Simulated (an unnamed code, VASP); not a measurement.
One calculation of GaAs, two programs

```
As Ga
1.0
     3.99359    0.00000    0.00000
    -1.99680    3.45855    0.00000
     0.00000    0.00000    6.58611
As Ga
2 2
Direct
  0.66667 0.33333 0.87402
  0.33333 0.66667 0.37402
  0.66667 0.33333 0.49998
  0.33333 0.66667 0.99998
```

Measurements of this composition are mostly on another form, of space group No. 216.

Alike in both runs: task single point; functional PBE; k mesh 8 × 8 × 4; occupations gaussian, width 0.015 eV; no spin polarisation.

|  | VASP | unnamed code |
| --- | --- | --- |
| version | VASP 6.6.1 | unnamed code |
| potentials or method | VASP PAW PBE potentials, release 64 (As, Ga_d) | unnamed-code PAW |
| plane-wave cutoff (eV) | 520 | 420 |
| valence electrons in the cell | 36 | 56 |

The unnamed code gave:

- gap on the k mesh at the Fermi level (eV): 0.47
- least direct gap on the mesh (eV): 0.47
- pressure (GPa): 2.7
- largest component of the traceless stress (GPa): 0.08
- rms of the force components (eV/Å): 0.008

Problem. Which values does VASP return?

Solution. gap on the k mesh at the Fermi level (eV): 0.47; least direct gap on the mesh (eV): 0.47; pressure (GPa): 2.9; largest component of the traceless stress (GPa): 0.07; rms of the force components (eV/Å): 0.008.

Atom by atom the forces differ by 0.000 eV/Å (rms over components). The two sets of potentials don't hold the same shells in valence.

A k mesh can miss the band edges. As with any semilocal functional, this PBE gap is likely too small.

Cost of the runs:

|  | VASP | unnamed code |
| --- | --- | --- |
| wall time | not given | 2.9 s |
| run on | 1 core | 2 threads |
| processor | Intel Xeon Platinum 8559C (Emerald Rapids) | Intel Xeon Platinum 8488C (Sapphire Rapids) |
| launch command | `mpirun -np 1 vasp_std > vasp.out` | `dft run input.yaml --threads 2 --pin off --max-ram 5632MiB --backend cpu --events-out ev --progress --plain --runs-dir out` |

Each time is that of a single run on a host shared with other jobs, which can slow it. A run may also have computed things that aren't shown. The unnamed code was a development build.
